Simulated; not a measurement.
CsPb2Cl5: Coordination and ³⁷Cl quadrupole coupling

Cell: a Materials Project structure (computed, not necessarily an observed phase), atoms as given.

Space group I4/mcm (No. 140); a = 8.1559, c = 14.9952 Å.

| site | Wyckoff | site symmetry | x | y | z |
| --- | --- | --- | --- | --- | --- |
| Cs | 4a | 422 | 0.0000 | 0.0000 | 0.2500 |
| Pb | 8h | m.2m | 0.8335 | 0.3335 | 0.5000 |
| Cl7 | 4c | 4/m.. | 0.0000 | 0.0000 | 0.0000 |
| Cl9 | 16l | ..m | 0.1544 | 0.3456 | 0.6236 |

One atom of each set is listed; the run and its k-mesh use a cell of 16 atoms with edges of 9.46, 9.46, 9.46 Å.

Computed with an electronic-structure code: DFT, PBE, plane waves and PAW, scalar-relativistic, 420 eV cutoff, Γ-centred 5×5×5 k-points, Fermi–Dirac smearing 0.02 eV.

Q(³⁷Cl) = -63.93 mb.

Q: Order the Cl environments from the weakest to the strongest quadrupole coupling.
A. Cl7: 4 Pb at 3.04 Å
B. Cl9: 1 Pb at 2.77 Å; also 2 Pb at 3.21 Å

A: B (6.24 MHz, η = 0.50), A (12.4 MHz, η = 0.00).

An axis of threefold or higher order runs through Cl7, so V_zz lies along it and η is zero. At Cl9 V_zz points along its bond to Pb (within 7°). Like point charges on the first shell alone (each adding as 1/d³) would give the same order.

Without spin–orbit coupling the gradients at and beside Pb can be off by some per cent, at some sites by more.

Time and hardware: the run behind this (16 atoms in its input) needed 93 s on one thread of Arm Neoverse V1. The command was `dft run input.yaml --threads 1 --pin off --max-ram 2560MiB --backend cpu --events-out ev --progress --plain --runs-dir out`. The host was shared with other jobs. The program was a development build.
